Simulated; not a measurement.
## YCu and the effect of the dispersion correction

The cell as given:

The structure is cubic, space group Pm-3m (No. 221). Conventional cell: a = 3.458 Å, b = 3.458 Å, c = 3.458 Å, α = 90.00°, β = 90.00°, γ = 90.00°. Y (site symmetry m-3m) is surrounded by 8 Cu at 2.99 Å. Cu (site symmetry m-3m) is surrounded by 8 Y at 2.99 Å.

The cell comes from a database or a generator and needn't be the stable form of this composition.

Kept alike: task relaxation of cell and atoms; functional PBEsol; k mesh 8 × 8 × 8; occupations fermi-dirac, width 0.05 eV; no spin polarisation. Program: an electronic-structure code, all-electron LAPW, scalar-relativistic. The mesh is that of the run's cell of 2 atoms. No spin-orbit coupling.

```csv
dispersion correction,volume (Å³/atom)
D3(BJ),19.108
D4,19.648
none,20.051
```

The relaxations keep at least the cell's symmetry (Pm-3m). For a metal such a mesh leaves the last digits unconverged. Relaxations stop with a little pressure left, so the last digits of a volume or edge aren't settled.

Task: What does the dispersion correction change here?

Result: The volume runs from 19.108 (D3(BJ)) to 20.051 Å³/atom (none). Against no correction: D3(BJ) -4.7 %; D4 -2.0 %. Dispersion terms mostly attract and so lower the volume; the schemes' coefficients and damping set how far.

Wall times with 2 atoms in the input: PBEsol+D4 cell relaxation, 62 s; PBEsol cell relaxation, 65 s; PBEsol+D3(BJ) cell relaxation, 72 s. They ran on one thread of AMD EPYC (Zen 3). The times give a sense of scale, and aren't a controlled comparison. The hosts were shared with other jobs. The program was a development build.
